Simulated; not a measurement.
**Which way does CaS + GeSe ⇌ CaSe + GeS run?**

Plane-wave DFT with scalar-relativistic PAW potentials, cutoff 420 eV, Γ-centred meshes chosen by cell and gap, Gaussian smearing with energies taken to zero width. Every cell was relaxed (cell and atoms) in a run of its own, within the symmetry of its start. Functional: PBE.

Total energies hold large constants for each element; a whole number of eV per atom of each element is taken off below, which cancels in a balanced reaction.

| compound | lowest structure computed | structures tried | V (Å³/atom) | gap on mesh (eV) | E (eV per formula unit, common shift removed) |
| --- | --- | --- | --- | --- | --- |
| CaS | Fm-3m | 4 | 23.29 | 2.38 | -4.2621 |
| GeSe | R3m | 5 | 23.74 | 0.50 | -0.5247 |
| CaSe | Fm-3m | 4 | 26.44 | 2.08 | -4.0030 |
| GeS | Pnma | 7 | 22.03 | 1.24 | -0.5819 |

Q: Work out the reaction energy at 0 K.

A: ΔE = E(CaSe) + E(GeS) − E(CaS) − E(GeSe) = 0.202 eV, or 19 kJ per mole of reaction (50 meV/atom). The left side is lower: Ca takes S and Ge takes Se. All four are computed as solids; where they are solids at ordinary conditions entropy changes little. A lower structure that wasn't tried would shift the value, and mixed crystals may lie lower than either side. This functional puts GeSe lowest in R3m, which isn't its usual phase at room temperature.

Each cell of GeS holds layers, and where no dispersion correction was added their binding is poorly described.

Cost: 4 timed runs behind this (PBE cell relaxation; inputs of 2 to 8 atoms) took 2.5 to 67 s of wall time each, on 1 to 4 threads of various Arm Neoverse and Intel Xeon processors. Launch command of the longest: `dft run input.yaml --threads 4 --pin off --max-ram 8192MiB --backend cpu --events-out ev --progress --plain --runs-dir out`. The hosts were shared, and the program was a development build.
